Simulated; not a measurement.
# YRh: strain energy, fitted

YRh, Pm-3m, a = 3.383 Å. The structure is a COD entry; whether it is the stable form wasn't checked. The program: PBEsol, PAW, 420 eV, Γ-centred 16×16×16 mesh on 2 atoms, Gaussian smearing 0.10 eV; no spin polarisation. Series: strain along c alone, the other axes held, atoms fixed by symmetry; x is the strain in per cent. y is the free energy over the unstrained cell, V0 = 19.365 Å³/atom.

```tsv
x (%)	y (meV/atom)
-6.0	39.25
-4.0	16.07
-2.0	3.53
0.0	0.00
2.0	3.19
4.0	?
6.0	31.01
```

Task: Fit y = c2 x² + c3 x³ to the other rows, turn c2 into a modulus, and predict the missing energy.

Result: Least squares on the rows shown. y = 0.97024 x² − 0.018634 x³. In eV per unit strain² c2 is 9.702; this is C33 with relaxed ions (E = ½ C33 V0 ε²): 2 × 9.702 × 160.2 / (19.365) = 161 GPa. With a term in x⁴ added, the coefficient of x² becomes 0.8729, 10 % less, which shows how far this figure hangs on the form. At x = 4.0 the fit asked for gives 14.33 meV/atom. The run gave 13.31 meV/atom, so the fit is 1.02 meV/atom too high, 2.6 % of the span of the series, against an rms of 0.46 meV/atom on the fitted rows. With a term in x⁴ added, a fit to the same known rows predicts 13.47 meV/atom, so most of the miss is curvature that the known rows already hold.

Cost: 7 of the runs behind this (PBEsol single point; inputs of 2 atoms) needed 5.4 to 19 s of wall time each (median 13 s), on one thread of Arm Neoverse V1. Launch command: `dft run input.yaml --threads 1 --pin off --max-ram 2560MiB --backend cpu --events-out ev --progress --plain --runs-dir out`. The hosts were shared with other jobs. The program was a development build.
